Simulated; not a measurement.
## MnNi3: computed properties

Method: DFT r2SCAN, scalar-relativistic, plane waves, PAW.

Settings: cutoff 500 eV, Γ-centred mesh 12×12×12 on the computed 4-atom cell, Gaussian smearing of 0.10 eV; collinear spin from starting moments 3.9 0.82 0.82 0.82 μB.

The structure is relaxed at this level of theory with its symmetry kept. Whether it is the stable form of this composition wasn't checked.

```cif
data_structure
_symmetry_space_group_name_H-M 'Pm-3m'
_symmetry_Int_Tables_number 221
_cell_length_a 3.5491
_cell_length_b 3.5491
_cell_length_c 3.5491
_cell_angle_alpha 90.000
_cell_angle_beta 90.000
_cell_angle_gamma 90.000
_cell_volume 44.71
loop_
_atom_site_label
_atom_site_type_symbol
_atom_site_symmetry_multiplicity
_atom_site_Wyckoff_symbol
_atom_site_fract_x
_atom_site_fract_y
_atom_site_fract_z
_atom_site_occupancy
Mn1 Mn 1 a 0.00000 0.00000 0.00000 1
Ni1 Ni 3 c 0.00000 0.50000 0.50000 1
```

```
Space group                                                       : Pm-3m (No. 221)
Volume per atom                                                   : 75.4 bohr³
Formation energy from the elements' standard states (uncorrected) : -0.230 eV/atom
Generalised Kohn–Sham band gap                                    : none (metal)
Density of states at the Fermi level                              : 1.74 states/eV per cell
Löwdin character within 0.5 eV of the Fermi level                 : Ni 3d 72 %, Mn 3d 12 %, Ni 4s 8 %, unprojected 5 %
Bulk modulus                                                      : 190 GPa
Its pressure derivative                                           : 4.5
Bader charges (e)                                                 : Mn (1 in the cell) 0.68, Ni (3 in the cell) -0.23
Total moment                                                      : 5.59 μB per cell
Site moments (μB; atoms counted from 1 over the whole cell)       : Mn (atom 1) 3.55, Ni (atom 2) 0.75, Ni (atom 3) 0.75, Ni (atom 4) 0.75
```

The state reached may not be the lowest one.

Only this magnetic start was tried.

Cost: 9 runs of about 26 core-minutes in all, on Arm Neoverse V1 (shared hosts).